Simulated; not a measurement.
CuF2:

```xyz
6
Lattice="3.3200 0.0000 0.0000 0.0000 4.5400 0.0000 -2.7869 0.0000 4.5589" Properties=species:S:1:pos:R:3 pbc="T T T"
Cu   -1.3934    2.2700    2.2795
Cu    0.0000    0.0000    0.0000
F    -1.3796    0.9080    3.6471
F     0.5193    3.1780    3.1913
F     1.9127    3.6320    0.9118
F     0.0139    1.3620    1.3677
```

```yaml
Program: an electronic-structure code
Task: single point
Functional: PBE
Potentials_or_basis: built-in PAW
Cutoff: "420 eV (not typed: the program's choice for these potentials)"
k_mesh: 9 × 6 × 6
Occupations: fermi-dirac, width 0.05 eV
Spin: no spin polarisation
```

On this cell: pressure 5.2 GPa; largest force 0.245 eV/Å; band gap on the k mesh none (metal or under the smearing width).

The same run follows on a disturbed copy (atoms moved at random, drawn with an rms of 0.05 Å):

```
Cu F
1.0
     3.32000    0.00000    0.00000
     0.00000    4.54000    0.00000
    -2.78687    0.00000    4.55893
Cu F
2 4
Direct
  0.01134 0.51228 0.50334
  0.99487 0.98262 0.99662
  0.25378 0.20075 0.80544
  0.75401 0.70708 0.70429
  0.76631 0.80180 0.21806
  0.26045 0.29187 0.31074
```

Question: What does the disturbed cell give?

Answer: The energy (extrapolated to zero smearing) moves by +21.5 meV/atom; pressure 6.6 GPa; largest force 1.827 eV/Å; band gap on the k mesh none (metal or under the smearing width).

Forces on the atoms (eV/Å):
```
Cu  -0.057 -1.143  0.594
Cu   0.165  1.509  1.018
F    0.057  0.292 -0.294
F   -0.134 -0.488 -0.392
F   -0.162  0.095 -0.435
F    0.132 -0.265 -0.490
```

Stress tensor (GPa, compression positive):
```
 5.70  0.26 -1.06
 0.26  6.97  0.33
-1.06  0.33  7.21
```

Caveats: the run has no spin polarisation; semilocal functionals often make such compounds metallic where correlation or magnetic order opens a gap, which also shifts bond lengths.

Time and hardware: of two timed runs behind this (PBE single point; inputs of 6 atoms), the shorter took 9.4 s of wall time and the longer 26 s, on 2 threads of Arm Neoverse V1. Launch command: `dft run input.yaml --threads 2 --pin off --max-ram 5120MiB --backend cpu --events-out ev --progress --plain --runs-dir out`. The hosts were shared with other jobs. The program was a development build.
